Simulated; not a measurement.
# BePd, one cell by several methods

```yaml
crystal:
  lattice:
    - [2.81300, 0.00000, 0.00000]
    - [0.00000, 2.81300, 0.00000]
    - [0.00000, 0.00000, 2.81300]
  atoms:
    - { symbol: Be, position: [0.00000, 0.00000, 0.00000] }
    - { symbol: Pd, position: [0.50000, 0.50000, 0.50000] }
```

Atom numbers follow the list: Be1, Pd2.

The cell is COD entry 9008808, as deposited and not checked against the literature; nothing was relaxed.

Spin polarisation is left out, and whether a magnetic state lies lower isn't shown here.

Levels of theory: DFT, PBE, PAW with the program's default frozen-core files, scalar-relativistic; DFT, PBE, all-electron LAPW, scalar-relativistic.

For PAW: a Γ-centred 12×12×12 k mesh, Fermi–Dirac smearing of 0.08 eV, cutoff 420 eV, no spin polarisation. LAPW targets a basis error of 1 meV/atom. The runs share mesh, smearing and spin set-up. Plane-wave (PAW) pressures include the program's estimate of the Pulay term.

Stress and pressure are positive in compression.

Levels count from the Fermi level.

PAW results:

```
                      quantity     PAW
                pressure (GPa)    3.16
highest filled level at X (eV)  -0.021
  lowest empty level at X (eV)  10.157
highest filled level at Γ (eV)  -2.339
  lowest empty level at Γ (eV)   5.353
```

What does all-electron LAPW give for the same quantities?


```json
{"quantity": "pressure (GPa)", "LAPW": "3.12"}
{"quantity": "highest filled level at X (eV)", "LAPW": "-0.021"}
{"quantity": "lowest empty level at X (eV)", "LAPW": "10.158"}
{"quantity": "highest filled level at Γ (eV)", "LAPW": "-2.338"}
{"quantity": "lowest empty level at Γ (eV)", "LAPW": "5.355"}
```

Of two timed runs behind this (inputs of 2 atoms), the shorter needed 14 s of wall time and the longer 18 s, on one thread (processor not recorded). Launch command: `dft run input.yaml --threads 1 --pin off --max-ram 2048MiB --backend cpu --events-out ev --progress --plain --runs-dir out`. The program was a development build.
